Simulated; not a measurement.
BP, space group P6_3mc, a calculation of the dielectric tensor and Born charges

Program: an electronic-structure code, Python API.

Interactive session:
```pycon
>>> from dataclasses import dataclass
>>> import dft as az
>>> import numpy as np
>>> @dataclass(frozen=True)
... class Options:
...     mesh: tuple[int, ...] = (6, 6, 4)
...     functional: str = "pbesol"
...     smearing: str = "fixed"
...
>>> opts = Options()
>>> lattice = az.Lattice.of(
...     [3.188316, 0.0, 0.0],
...     [-1.594158, 2.761162, 0.0],
...     [0.0, 0.0, 5.290074],
... )
>>> sites = [
...     ("B", [2 / 3, 1 / 3, 0.500407]),
...     ("B", [1 / 3, 2 / 3, 0.000407]),
...     ("P", [2 / 3, 1 / 3, 0.874593]),
...     ("P", [1 / 3, 2 / 3, 0.374593]),
... ]
>>> xtal = az.Crystal(lattice=lattice)
>>> for symbol, position in sites:
...     xtal = xtal.atom(symbol, position)
...
>>> # an insulator: whole occupations
>>> calc = xtal.calculation()
>>> calc = calc.kpoints(*opts.mesh)
>>> calc = calc.functional(opts.functional)
>>> calc = calc.pseudopotentials("paw")
>>> calc = calc.basis(19 * az.Ha)
>>> calc = calc.occupations(opts.smearing)
>>> calc = calc.dielectric()
>>> result = calc.run(threads=1)
>>> response = result.dielectric
>>> eps = np.asarray(response.eps_inf)
>>> print("eps_inf")
eps_inf
>>> np.round(eps, 3) + 0.0
array([[9.08 , 0.   , 0.   ],
       [0.   , 9.08 , 0.   ],
       [0.   , 0.   , 9.611]])
>>> for site, z in zip(result.lattice.sites, response.zstar_e):
...     print(f"{site.symbol:2s} Z* trace/3 = {np.trace(z) / 3:+.3f} e")
...
B  Z* trace/3 = -0.561 e
B  Z* trace/3 = -0.561 e
P  Z* trace/3 = +0.561 e
P  Z* trace/3 = +0.561 e
>>> print(f"charge neutrality missed by {response.zstar_sum_residual_pre_e:.4f} e before the sum rule")
charge neutrality missed by 0.0114 e before the sum rule
```

Reading the output:
- Under fixed occupations the level called the Fermi level is the highest filled one on the SCF mesh; off the mesh a filled band can lie a little above it.
- Averages over directions belong to no single polarisation, least of all in layered crystals.
- Pressure is positive in compression.
- The structure comes from a database of computed cells and needn't be a stable or known phase.
- This is the electronic (clamped-ion) response; a semilocal gap that is too small tends to raise it. The typed mesh is that of the SCF; the response is solved on denser meshes that the run picks.
- Run time: 50 s on 1 thread of Arm Neoverse V1 (shared host), peak memory 0.57 GiB.
